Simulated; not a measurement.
GeS: random displacements

Method: DFT PBE, scalar-relativistic, plane waves, PAW. Cutoff 420 eV, Γ-centred 4×8×6 k-points, Gaussian smearing of 0.05 eV. No spin polarisation. Energies are free energies at this smearing, counted from the undisturbed cell; pressure is positive in compression.

The starting cell (relaxed at this level):

```
Ge S
1.0
    10.78051    0.00000    0.00000
     0.00000    3.66783    0.00000
     0.00000    0.00000    4.45042
Ge S
4 4
Direct
  0.12590 0.25000 0.13492
  0.87410 0.75000 0.86508
  0.37410 0.75000 0.63492
  0.62590 0.25000 0.36508
  0.84712 0.25000 0.50256
  0.15288 0.75000 0.49744
  0.65288 0.75000 0.00256
  0.34712 0.25000 0.99744
```

The cell holds layers and no dispersion correction was added, so their binding is poorly described.

The atoms are displaced (Å, in the unstrained cell):

```
atom ux uy uz
 Ge1   0.005  -0.016  -0.190
 Ge2   0.064   0.054   0.009
 Ge3   0.082   0.133   0.056
 Ge4  -0.265   0.054   0.375
  S5  -0.057  -0.104  -0.031
  S6   0.284   0.046  -0.195
  S7  -0.011  -0.019  -0.033
  S8  -0.102  -0.148   0.009
```

Strain (Voigt, engineering shear): (-0.0067, -0.0030, 0.0003, 0.0309, 0.0010, -0.0055).

Q: What are the energy change, the stress and the forces?

A: ΔE = 125.6 meV/atom; stress (xx, yy, zz, yz, xz, xy; compression positive) (1.49, 0.83, -2.10, -1.03, -0.46, 0.09) GPa; gap on the mesh 0.69 eV.
| atom | Fx (eV/Å) | Fy | Fz |
| --- | --- | --- | --- |
| Ge1 | -0.60 | 0.22 | 0.48 |
| Ge2 | -0.64 | -0.44 | -0.06 |
| Ge3 | 0.74 | -0.86 | -0.29 |
| Ge4 | 1.24 | 0.07 | -0.86 |
| S5 | -0.24 | 0.59 | 0.21 |
| S6 | -1.38 | -0.59 | 0.16 |
| S7 | -0.21 | -0.11 | 0.65 |
| S8 | 1.09 | 1.13 | -0.28 |

Cost: 1 run of about 1 core-minutes, on Intel Xeon Processor @ 2.70GHz (shared hosts).